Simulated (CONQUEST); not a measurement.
SnTe:

```
Te Sn
1.0
     4.45597    0.00000    0.00000
     0.00000    4.45597    0.00000
     0.00000    0.00000    6.30170
Te Sn
2 2
Cartesian
  0.0000 0.0000 3.1509
  2.2280 2.2280 0.0000
  0.0000 0.0000 0.0000
  2.2280 2.2280 3.1509
```

| Property | Result |
| --- | --- |
| Program | CONQUEST 1.3 |
| Task | single point |
| Functional | PBEsol |
| Potentials or basis | PseudoDojo NC PBEsol, DZP, grid cutoff 120 Ha |
| k mesh | 6 × 6 × 4 |
| Occupations | fermi-dirac, width 0.05 eV |
| Spin | no spin polarisation |

On this cell: pressure 0.2 GPa; largest force zero by symmetry; band gap on the k mesh 0.08 eV.

The same run follows on a disturbed copy (atoms moved at random, drawn with an rms of 0.05 Å):

```
Te Sn
1.0
     4.45597    0.00000    0.00000
     0.00000    4.45597    0.00000
     0.00000    0.00000    6.30170
Te Sn
2 2
Direct
  0.00817 0.00814 0.50228
  0.50818 0.50814 0.00228
  0.49335 0.50671 0.49688
  0.99335 0.00671 0.99688
```

Problem. What does the disturbed cell give?

Solution. The energy moves by -0.3 meV/atom; pressure 0.2 GPa; largest force 0.012 eV/Å; band gap on the k mesh 0.09 eV.

Forces on the atoms (eV/Å):
```
Te  -0.011  0.001 -0.003
Te  -0.011  0.001 -0.003
Sn   0.003  0.011 -0.003
Sn   0.003  0.011 -0.003
```

The forces don't sum to zero, so they hold noise of the program's grid.

Caveats: the box holds several primitive cells, so bands are folded and the points are those of the box's own zone; spin-orbit coupling is left out, which moves the levels of the heavy elements; the basis of atomic orbitals isn't converged, which shifts pressures, moduli and gaps; the run breaks the cell's symmetry a little (some runs).

A k mesh can miss the band edges.

Time and hardware: of two timed runs behind this (PBEsol single point), the shorter took 71 s of wall time and the longer 72 s, on one thread of AMD EPYC 7R43 (Zen 3). Launch command: `OMP_NUM_THREADS=1 Conquest`. The hosts were shared with other jobs.
